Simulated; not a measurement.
# BaCeO₃

Computed with an electronic-structure code (plane waves, PAW, 420 eV cutoff): PBE, scalar-relativistic, no spin polarisation, Γ-centred 6×6×6 mesh, 0.05 eV Gaussian smearing; PAW files: the program's generated set soft_2.

```
Ba Ce O
1.0
     3.14906    1.81811    5.07965
    -3.14906    1.81811    5.07965
     0.00000   -3.63622    5.07965
Ba Ce O
2 2 6
Cartesian
  0.0000 0.0000 11.4292
  0.0000 0.0000 3.8097
  0.0000 0.0000 0.0000
  0.0000 0.0000 7.6195
  0.4563 -1.8181 6.3496
  -1.8027 0.5139 6.3496
  1.3464 1.3042 6.3496
  -0.4563 1.8181 8.8894
  1.8027 -0.5139 8.8894
  -1.3464 -1.3042 8.8894
```

The chain of runs began from a cell as deposited in COD, expanded in volume.

The cell has space group R-3c (read at 0.01 Å). In it the stress is -0.01, -0.01, -0.04, 0.00, 0.00, 0.00 GPa and the largest force component 0.000 eV/Å. Each change below starts from this cell, without further relaxation. Stress is in GPa, positive in compression, in the order xx, yy, zz, yz, xz, xy; energies are counted from the cell above.

Task: What happens when atom 3 (Ce) is moved by 0.02 Å along y?

Result: The energy changes by 3.2 meV per cell, and the force on it along the shift is -0.316 eV/Å (−F/u = 15.81 eV/Å²). Stress: 0.00, 0.00, -0.03, 0.00, 0.00, 0.00.
| atom | Fx (eV/Å) | Fy | Fz |
| --- | --- | --- | --- |
| Ba1 | 0.009 | 0.030 | 0.000 |
| Ba2 | 0.009 | 0.031 | 0.000 |
| Ce3 | 0.000 | -0.316 | 0.000 |
| Ce4 | -0.057 | 0.128 | 0.000 |
| O5 | 0.014 | 0.030 | 0.012 |
| O6 | -0.001 | 0.022 | -0.005 |
| O7 | 0.009 | 0.014 | -0.003 |
| O8 | 0.011 | 0.025 | 0.008 |
| O9 | -0.003 | 0.024 | -0.008 |
| O10 | 0.010 | 0.013 | -0.004 |
In a harmonic crystal the energy would rise by −½F·u = ½ × 15.81 × 0.02² eV = 3.2 meV, which matches.

Task: What happens when atom 1 (Ba) is moved by 0.20 Å along y?

Result: The energy changes by 100.7 meV per cell, and the force on it along the shift is -1.034 eV/Å (−F/u = 5.17 eV/Å²). Stress: 0.30, 0.56, 0.07, -0.09, 0.21, 0.56. The gap on the mesh goes from 2.21 eV to 2.17 eV.
| atom | Fx (eV/Å) | Fy | Fz |
| --- | --- | --- | --- |
| Ba1 | -0.150 | -1.034 | 0.006 |
| Ba2 | 0.001 | 0.148 | 0.002 |
| Ce3 | -0.081 | 0.384 | -0.055 |
| Ce4 | 0.103 | 0.227 | 0.048 |
| O5 | -0.030 | 0.098 | -0.002 |
| O6 | 0.052 | 0.170 | 0.001 |
| O7 | 0.101 | -0.071 | 0.001 |
| O8 | 0.003 | -0.044 | 0.186 |
| O9 | 0.062 | 0.065 | -0.090 |
| O10 | -0.062 | 0.057 | -0.098 |
In a harmonic crystal the energy would rise by −½F·u = ½ × 5.17 × 0.20² eV = 103.4 meV, which matches.

Task: What stress follows from an engineering strain of 2 % in xy, atoms carried along?

Result: 0.03, 0.00, -0.01, -0.01, 0.06, -1.09 GPa; the energy changes by 11.7 meV per cell.
```tsv
atom	Fx (eV/Å)	Fy	Fz
Ba1	-0.002	0.056	0.000
Ba2	0.002	-0.056	0.000
Ce3	0.000	0.000	0.000
Ce4	0.000	0.000	0.000
O5	0.001	-0.012	-0.003
O6	-0.007	-0.025	0.002
O7	0.008	-0.026	0.001
O8	-0.001	0.012	0.003
O9	0.007	0.025	-0.002
O10	-0.008	0.026	-0.001
```
The change of the stress over the strain gives a clamped-atom stiffness of about 55 GPa for this component.
In a harmonic crystal the energy would rise by V(½Cε² − σ₀ε), with σ₀ the stress of the unstrained cell, = 11.9 meV, which matches.

Task: What stress follows from an engineering strain of 1 % in xy, atoms carried along?

Result: 0.00, -0.01, -0.03, 0.00, 0.03, -0.55 GPa; the energy changes by 2.9 meV per cell.
```tsv
atom	Fx (eV/Å)	Fy	Fz
Ba1	-0.001	0.028	0.000
Ba2	0.001	-0.028	0.000
Ce3	0.000	0.000	0.000
Ce4	0.000	0.000	0.000
O5	0.001	-0.006	-0.001
O6	-0.004	-0.013	0.001
O7	0.004	-0.013	0.001
O8	-0.001	0.006	0.001
O9	0.004	0.013	-0.001
O10	-0.004	0.013	-0.001
```
The change of the stress over the strain gives a clamped-atom stiffness of about 55 GPa for this component.
In a harmonic crystal the energy would rise by V(½Cε² − σ₀ε), with σ₀ the stress of the unstrained cell, = 3.0 meV, close to the run's value; the rest is anharmonic or numerical.

Task: All atoms and the cell are disturbed at random:
```
CELL_PARAMETERS angstrom
3.16805 1.78313 5.03498
-3.07756 1.77797 4.98073
0.04077 -3.68864 5.05350
ATOMIC_POSITIONS crystal
Ba 0.77480 0.67819 0.79339
Ba 0.22244 0.30737 0.23949
Ce 0.03176 0.02661 0.97641
Ce 0.51318 0.46895 0.50841
O 0.33957 0.20561 0.73473
O 0.15315 0.76206 0.33804
O 0.75763 0.31308 0.18134
O 0.66628 0.84479 0.20509
O 0.83317 0.24741 0.66978
O 0.20802 0.64592 0.85332
```
Give the energy change, the stress and the forces.

Result: 2412.0 meV per cell; stress 3.88, 10.36, 3.59, 2.49, -1.31, -1.90 GPa. The gap on the mesh goes from 2.21 eV to 1.60 eV.
```tsv
atom	Fx (eV/Å)	Fy	Fz
Ba1	-1.911	2.173	1.028
Ba2	1.781	-1.089	-0.087
Ce3	1.024	-3.513	-3.012
Ce4	-2.762	3.552	2.953
O5	0.888	-2.472	-2.063
O6	0.489	0.689	-0.685
O7	0.477	-0.344	-0.221
O8	0.606	-0.351	0.248
O9	0.086	-0.200	0.980
O10	-0.679	1.556	0.858
```

For elements this heavy, spin–orbit coupling would shift levels and gaps; it isn't included here.

Cost: 6 timed runs behind this (PBE single point; inputs of 10 atoms) took 17 to 30 s of wall time each (median 25 s), on 4 threads of Intel Xeon Platinum 8259CL (Skylake/Cascade Lake). Launch command: `dft run input.yaml --threads 4 --pin off --max-ram 8192MiB --backend cpu --events-out ev --progress --plain --runs-dir out`. The hosts were shared with other jobs. The program was a development build.
